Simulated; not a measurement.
## Structures of YGa2: which is lowest?

Plane-wave DFT with scalar-relativistic PAW potentials, cutoff 420 eV, Γ-centred meshes chosen by cell and gap, Gaussian smearing with energies taken to zero width. Every cell was relaxed (cell and atoms) in a run of its own, within the symmetry of its start. Functional: PBE.

Relaxed structures (starts from databases or built by putting these elements on another compound's sites):
A. I4/mmm, 3 atoms in the computed cell, a = 3.418 Å, c = 10.851 Å; sites (symmetry × multiplicity) Y 4/mmm × 2, Ga 4mm × 4; start: built
B. P6/mmm, 3 atoms in the computed cell, a = 4.218 Å, c = 4.113 Å; sites (symmetry × multiplicity) Y 6/mmm × 1, Ga -6m2 × 2; start: database
C. R-3m, 3 atoms in the computed cell, a = 3.965 Å, c = 15.851 Å; sites (symmetry × multiplicity) Y -3m × 3, Ga 3m × 6; start: built

Task: Rank them by energy. Could pressure change the order?

Result:
| structure | group | E − E(lowest) (meV/atom) | V (Å³/atom) | gap on mesh (eV) |
| --- | --- | --- | --- | --- |
| B | P6/mmm | 0.0 | 21.13 | 0.00 |
| A | I4/mmm | 277 | 21.12 | 0.00 |
| C | R-3m | 302 | 23.97 | 0.00 |

B is lowest, 277 meV/atom under A. The two lowest differ in volume by under 3 %, too little for a first-order estimate of what pressure does to that pair (other pairs aren't weighed here); with rigid cells even 3 % in favour of the higher one would need about 70 GPa. Other structures may lie lower than all of these, and vibrations aren't counted.

Run times: 3 timed runs behind this (PBE cell relaxation; inputs of 3 atoms) took 67 s to 4.4 min of wall time each, on one thread of AMD EPYC 7R43 (Zen 3) or Arm Neoverse V2. Launch command: `dft run input.yaml --threads 1 --pin off --max-ram 2560MiB --backend cpu --events-out ev --progress --plain --runs-dir out`. The hosts were shared with other jobs. The program was a development build.
